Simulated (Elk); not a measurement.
# Core levels of BaZn

```
Ba Zn
1.0
     4.07851    0.00000    0.00000
     0.00000    4.07851    0.00000
     0.00000    0.00000    4.07851
Ba Zn
1 1
Direct
  0.00000 0.00000 0.00000
  0.50000 0.50000 0.50000
```

Atoms are numbered in the order listed.

The conventional cell has a = 4.079 Å, b = 4.079 Å, c = 4.079 Å, α = 90.00°, β = 90.00°, γ = 90.00°. Ba (atom 1) is surrounded by 8 Zn at 3.53 Å. Around Zn (atom 2) lie 8 Ba at 3.53 Å.

Structure from Materials Project entry mp-902 (possibly hypothetical), not relaxed further.

Computed with Elk 11.2.3 with local patches, DFT, PBE, all-electron APW+lo, Dirac cores, scalar-relativistic bands.

Numerical set-up: a Γ-centred 7×7×7 k mesh, Fermi–Dirac smearing of 0.0272 eV, R·Kmax = 8 on the mean sphere radius, lmax = 10, no spin polarisation; Elk's stock basis has no local orbital for empty d or f shells, so empty levels can lie too high; no run of a second program bears this one out, and levels, gaps and moments can depend on Elk's basis and start.

Levels are Kohn–Sham eigenvalues in eV below the Fermi level. Cores are solved by the Dirac equation on point nuclei, without Breit or QED terms; the bands are scalar-relativistic. These are initial-state values: measured binding energies are usually larger (except deep s levels of the heaviest atoms), while splittings and shifts carry over better.

Ba1 (sphere radius 2.80 bohr, 53.70 e inside): 1s 37225.0, 2s 5877.0, 2p1/2 5535.5, 2p3/2 5153.7, 3s 1236.25, 3p1/2 1092.96, 3p3/2 1019.16, 3d3/2 767.89, 3d5/2 752.16, 4s 238.08, 4p1/2 186.00, 4p3/2 170.61

(1) List the core levels of Zn2.

(2) What are the spin–orbit splittings of the core shells of Zn2?

Shifts from these values (positive: deeper below the Fermi level) under changes of the run:

| change | Ba1 1s (eV) | Ba1 4p3/2 (eV) | Zn2 1s (eV) | Zn2 3s (eV) |
| --- | --- | --- | --- | --- |
| volume scaled by 0.98 | -0.05 | -0.05 | +0.01 | +0.01 |
| volume scaled by 0.96 | -0.09 | -0.09 | +0.02 | +0.03 |

## Answers

(1) 1s 9520.2, 2s 1154.80, 2p1/2 1016.58, 2p3/2 992.71, 3s 125.93.

(2) 2p 23.9 eV.

Time and hardware: 3 timed runs behind this (inputs of 2 atoms) took 23 to 53 s of wall time each, on one thread (processor not recorded).
